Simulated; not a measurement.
HgF$_{2}$: from a migration barrier to a jump rate

These are results of DFT PBE+D3(BJ), scalar-relativistic, plane waves, PAW, not measurements. The runs took a 420 eV cutoff, a Γ-centred 4×4×4 mesh and Gaussian smearing (0.05 eV). Spin–orbit coupling is left out, which can shift energies with elements as heavy as these. No spin polarisation.

In a supercell of 24 sites an atom of F jumps into a neighbouring F vacancy, a = 2.80 Å from site to site in the perfect crystal, with a cell charge of +1 (uniform background, no finite-size correction). The half-way point, relaxed in its symmetry, lies 0.225 eV above the relaxed vacancy. Take it as the barrier; the order of the saddle wasn't checked, and the cell is small.

Task: With an assumed attempt frequency of 10¹³ s⁻¹, how often does the jump happen, and how fast does the vacancy diffuse?

Result: Transition-state theory gives Γ = ν exp(−E/k_BT), and one such jump direction contributes Γa²/6 to the vacancy's diffusion coefficient averaged over directions:

| T (K) | E/k_BT | Γ (1/s) | Γa²/6 (cm²/s) |
| --- | --- | --- | --- |
| 300 | 8.7 | 1.7 × 10^9 | 2.2 × 10^-7 |
| 600 | 4.4 | 1.3 × 10^11 | 1.7 × 10^-5 |
| 1000 | 2.6 | 7.4 × 10^11 | 9.6 × 10^-5 |
| 1500 | 1.7 | 1.8 × 10^12 | 2.3 × 10^-4 |

The rate reaches one jump a second at T = E/(k_B ln 10¹³) = 87 K. The number of equivalent jumps multiplies D if they link up through the crystal; a hop between two sites alone gives no long-range diffusion, which then waits on a higher barrier. In either case the atoms' own diffusion carries the vacancy concentration and a correlation factor besides. Rows above the melting point are formal, and so are rows where E/k_BT falls under about 3, since the theory needs rare jumps.

Task: How much does an error of 0.1 eV in the barrier matter?

Result: It multiplies the rate by exp(0.1 eV/k_BT): 48 at 300 K and 3.2 at 1000 K, more than the usual doubt about ν at low temperature.

Cost: 2 runs of about 14 core-minutes in all, on Arm Neoverse V1 (shared hosts).